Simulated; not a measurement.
## V: the effect of fixed moment

Crystal: V.

```
V
1.0
     2.60429    0.00000    0.00000
    -1.30215    2.25538    0.00000
     0.00000    0.00000    4.72334
V
2
Direct
  0.33333 0.66667 0.25000
  0.66667 0.33333 0.75000
```

This isn't the form of V at room conditions, which is bcc.

Alike in all runs:

| Quantity | Value |
| --- | --- |
| Program | unnamed code |
| Task | single point |
| Functional | PBE |
| Potentials or basis | built-in PAW |
| Cutoff | 420 eV (not typed: the program's choice for these potentials) |
| k mesh | 10 × 10 × 5 |
| Occupations | fermi-dirac, width 0.05 eV |

```csv
fixed moment,spin,starting moments,energy over the lowest run (meV/atom),pressure (GPa)
0,"collinear spin, program default start",-,0.0,-0.3
1,"collinear spin, ferromagnetic start","[0.5, 0.5] μB",?,?
2,"collinear spin, ferromagnetic start","[1.0, 1.0] μB",95.6,3.8
3,"collinear spin, ferromagnetic start","[1.5, 1.5] μB",273.6,8.9
4,"collinear spin, ferromagnetic start","[2.0, 2.0] μB",551.2,16.1
5,"collinear spin, ferromagnetic start","[2.5, 2.5] μB",896.3,25.1
6,"collinear spin, ferromagnetic start","[3.0, 3.0] μB",1357.5,36.2
8,"collinear spin, ferromagnetic start","[4.0, 4.0] μB",2763.6,63.4
```

**Question.** What does the run with fixed moment 1 give?

**Answer.** Energy over the lowest run 21.4 meV/atom; pressure 0.6 GPa.

Worked out: A parabola through the other rows of the energy over the lowest run, of slope 20.3 meV/atom per unit of fixed moment there, gives -7.2 meV/atom, against the run's 21.4. A parabola through the other rows of the pressure, of slope 2.19 GPa per unit of fixed moment there, gives 0.8 GPa, against the run's 0.6.

Caveats: the total moment is fixed, so each spin has its own Fermi level; the thresholds are loose for stress; the pressure on the cell as given is tens of GPa (some runs).

Cost: 8 timed runs behind this (PBE single point; inputs of 2 atoms) took 1 to 2.1 s of wall time each (median 1.6 s), on 2 threads of Arm Neoverse V2. Launch command: `dft run input.yaml --threads 2 --pin off --max-ram 5632MiB --backend cpu --events-out ev --progress --plain --runs-dir out`. The hosts were shared with other jobs. The program was a development build.
